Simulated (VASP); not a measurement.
MgAu under changes of volume

One of the cells (17.653 Å³/atom); the others are scaled copies at fixed shape and fractional positions:

```
Au Mg
1.0
     3.28058    0.00000    0.00000
     0.00000    3.28058    0.00000
     0.00000    0.00000    3.28058
Au Mg
1 1
Cartesian
  0.0000 0.0000 0.0000
  1.6403 1.6403 1.6403
```

```yaml
Program: VASP 6.6.1
Functional: PBE
Potentials_or_basis: VASP PAW PBE potentials, release 64 (Au, Mg)
Cutoff: 520 eV
k_mesh: 8 × 8 × 8
Occupations: fermi-dirac, width 0.05 eV
Spin: no spin polarisation
```

| volume (Å³/atom) | energy over the lowest point (meV/atom) | pressure (GPa) |
| --- | --- | --- |
| 16.269 | 55.55 | 11.0 |
| 16.615 | 34.69 | 8.3 |
| 16.961 | 19.29 | 6.0 |
| 17.653 | 2.47 | 2.0 |
| 17.999 | 0.00 | 0.3 |
| 18.345 | ? | ? |

Task: What does the run at 18.345 Å³/atom give?

Result: Energy over the lowest point 0.91 meV/atom; pressure -1.2 GPa.

Worked out: A Birch-Murnaghan fit of order 3 (a polynomial in V^(-2/3)) to the other rows has its minimum at 18.07 Å³/atom, just outside them, with B0 = V·E''(V) = 79 GPa and B' = 5.3. It gives 0.90 meV/atom at 18.345 Å³/atom, against the run's 0.91, and -dE/dV = -1.1 GPa, against -1.2.

Energies are extrapolated to zero smearing.

Run times: 6 timed runs behind this (PBE equation of state; inputs of 2 atoms) took 6.5 to 11 s of wall time each (median 8.1 s), on one MPI rank of AMD EPYC 9R45 (Zen 5). Launch command: `mpirun -np 1 vasp_std > vasp.out`. The hosts were shared, so the times are rough.
